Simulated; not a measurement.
# OsO2

Computed with an electronic-structure code (plane waves, PAW, 420 eV cutoff): PBE+U (U_eff = 2 eV on Os 5d), scalar-relativistic, collinear spin, 4×4×6 k-mesh, Gaussian smearing of 0.05 eV; PAW files: the program's generated set soft_2.

```
CELL_PARAMETERS angstrom
4.51322 0.00000 0.00000
0.00000 4.51322 0.00000
0.00000 0.00000 3.20885
ATOMIC_POSITIONS crystal
Os 0.00000 0.00000 0.00000
Os 0.50000 0.50000 0.50000
O 0.30678 0.30678 0.00000
O 0.19322 0.80678 0.50000
O 0.69322 0.69322 0.00000
O 0.80678 0.19322 0.50000
```

The chain of runs began from a cell as deposited in COD, expanded in volume.

Starting moments: Os 0.05 μB on each such atom, all parallel.

The open shells were started in several ways at this geometry.

(1) Which starts reach the lowest state found, and how high do the others end?
- carried from the relaxation
- from atoms, symmetry kept, no search for lower states
- from atoms, default search
- from atoms, wider search

Answer:

(1) 
```tsv
start	above the lowest (meV/atom)	gap on the mesh (eV)	P (GPa)	largest spin moment (μB)	natural occupations	electrons by representation
carried from the relaxation	17.6	metal	0.1	0.00	Os1 up: 0.36 0.39 0.59 0.77 0.97; Os1 down: 0.36 0.39 0.59 0.77 0.97; Os2 up: 0.36 0.39 0.59 0.77 0.97; Os2 down: 0.36 0.39 0.59 0.77 0.97	1.4 in Ag, 0.8 in B2g, 0.6 in B1g, 0.4 in B3g
from atoms, symmetry kept, no search for lower states	16.2	metal	0.1	0.10	Os1 up: 0.36 0.40 0.62 0.80 0.97; Os1 down: 0.36 0.39 0.56 0.73 0.96; Os2 up: 0.36 0.40 0.62 0.80 0.97; Os2 down: 0.36 0.39 0.56 0.73 0.96	1.4 in Ag, 0.8 in B2g, 0.6 in B1g, 0.4 in B3g
from atoms, default search	0.0	metal	3.5	0.71	Os1 up: 0.35 0.36 0.39 0.39 0.97; Os1 down: 0.37 0.42 0.90 0.94 0.97; Os2 up: 0.37 0.42 0.90 0.94 0.97; Os2 down: 0.35 0.36 0.39 0.39 0.97	1.4 in Ag, 0.4 in B2g, 0.4 in B1g, 0.4 in B3g
from atoms, wider search	0.0	metal	3.5	0.71	Os1 up: 0.35 0.36 0.39 0.39 0.97; Os1 down: 0.37 0.42 0.90 0.94 0.97; Os2 up: 0.37 0.42 0.90 0.94 0.97; Os2 down: 0.35 0.36 0.39 0.39 0.97	1.4 in Ag, 0.4 in B2g, 0.4 in B1g, 0.4 in B3g
```

2 of 4 starts end within 2 meV/atom of the lowest state.

Representations are the program's labels for the first open shell's part-filled spin channel, by the site's point group or the nearest higher one; shares under 0.25 are left out.

Of the lowest state: Open d and f shells can converge to several self-consistent states; each row is the one that its run reached. These numbers lack spin–orbit coupling. Site moments are of spin, integrated over atomic spheres. The k-mesh is coarse, so small energy differences aren't converged.

Cost: 5 of the runs behind this (inputs of 6 atoms) needed 2 to 33 s of wall time each (median 22 s), on 4 threads of Arm Neoverse V2. Launch command: `dft run input.yaml --threads 4 --pin off --max-ram 7168MiB --backend cpu --events-out ev --progress --plain --runs-dir out`. The hosts were shared, so the times are rough. The program was a development build.
